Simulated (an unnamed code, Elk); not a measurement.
# Core levels of TiB2

```
CELL_PARAMETERS angstrom
3.02920 0.00000 0.00000
-1.51460 2.62336 0.00000
0.00000 0.00000 3.22840
ATOMIC_POSITIONS crystal
Ti 0.00000 0.00000 0.00000
B 0.33333 0.66667 0.50000
B 0.66667 0.33333 0.50000
```

Atom numbers follow the list: Ti1, B2, B3.

The cell is COD entry 2002799, as deposited and not checked against the literature; nothing was relaxed.

Method: DFT, PBE, all-electron APW+lo, Dirac cores, scalar-relativistic bands in Elk 11.2.3 with local patches.

Numerical set-up: a Γ-centred 12×12×10 k mesh, Fermi–Dirac smearing of 0.0816 eV, R·Kmax = 8 on the mean sphere radius, lmax = 10, no spin polarisation; the unnamed code's LAPW agrees with Elk's plain run of this crystal in finding no gap (where the two part, Elk's levels and gaps are left out).

Levels are Kohn–Sham eigenvalues in eV below the Fermi level. Cores are solved by the Dirac equation on point nuclei, without Breit or QED terms; the bands are scalar-relativistic. These are initial-state values: measured binding energies are usually larger (except deep s levels of the heaviest atoms), while splittings and shifts carry over better.

Ti1 (sphere radius 2.00 bohr, 19.58 e inside): 1s 4862.3, 2s 531.24, 2p1/2 442.40, 2p3/2 436.63
B2 (sphere radius 1.50 bohr, 3.38 e inside): 1s 173.01

Shifts from these values (positive: deeper below the Fermi level) under changes of the run:

```csv
change,Ti1 1s (eV),Ti1 2p3/2 (eV),B2 1s (eV)
volume scaled by 0.94,-0.28,-0.26,-0.23
volume scaled by 0.98,-0.09,-0.08,-0.07
volume scaled by 1.01,+0.04,+0.04,+0.04
volume scaled by 1.04,+0.17,+0.15,+0.14
volume scaled by 0.96,-0.19,-0.17,-0.15
volume scaled by 0.99,-0.04,-0.04,-0.04
volume scaled by 1.02,+0.09,+0.08,+0.07
volume scaled by 1.06,+0.25,+0.22,+0.21
```

Wall time of the runs with 3 atoms in the input: unnamed code, 29 s. They ran on one thread of Arm Neoverse V2 or Intel Xeon 6975P-C (Granite Rapids), where recorded. The times give a sense of scale. Some hosts were shared, so the times are rough. The unnamed code was a development build.
